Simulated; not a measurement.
A plane-wave DFT run (scalar-relativistic PAW potentials unless the input names others): input and command.

```yaml
crystal:
  lattice:
    - [-2.6517244106, 2.6517244106, 1.3974126432]
    - [2.6517244106, -2.6517244106, 1.3974126432]
    - [2.6517244106, 2.6517244106, -1.3974126432]
  atoms:
    - { symbol: Ge, position: [0.25, 0.75, 0.5] }
    - { symbol: Ge, position: [0.5, 0.5, 0.0] }
basis:
  ecutwfc: 420
kpoints:
  mp_grid: { grid: [20, 20, 20] }
hamiltonian:
  xc: pbesol
scf:
  occupations: { method: fermi_dirac, width: 0.3 }
  n_extra_bands: 0
  max_iter: 80
output:
  forces: true
  eigenvalues: true
  stress: true
```

```bash
dft run input.yaml --threads 1 --pin off --max-ram 2560MiB --backend cpu --events-out ev --progress --plain --runs-dir out
```

Q: Will this input run?

A: The program refuses it, because of too few bands (scf.n_extra_bands: not typed → 0). Also changed, but not at fault: scf.occupations: {"method": "gaussian", "width": 0.15} → {"method": "fermi_dirac", "width": 0.3}. With the sound run's settings it is accepted.

Abridged log:
```
Error: inconsistent input (scf.n_extra_bands, scf.occupations.method): n_bands = 14 leaves no empty band above the 14 bands per channel that the deck's 28 electrons occupy, and the occupations search for the Fermi level (a smearing at a finite width, or tetrahedra): a level found among occupied bands alone can fill a metal as an insulator; raise scf.n_extra_bands until at least 15 bands are solved (omitted, it auto-derives to 19) (see scf.n_extra_bands in the input reference)
```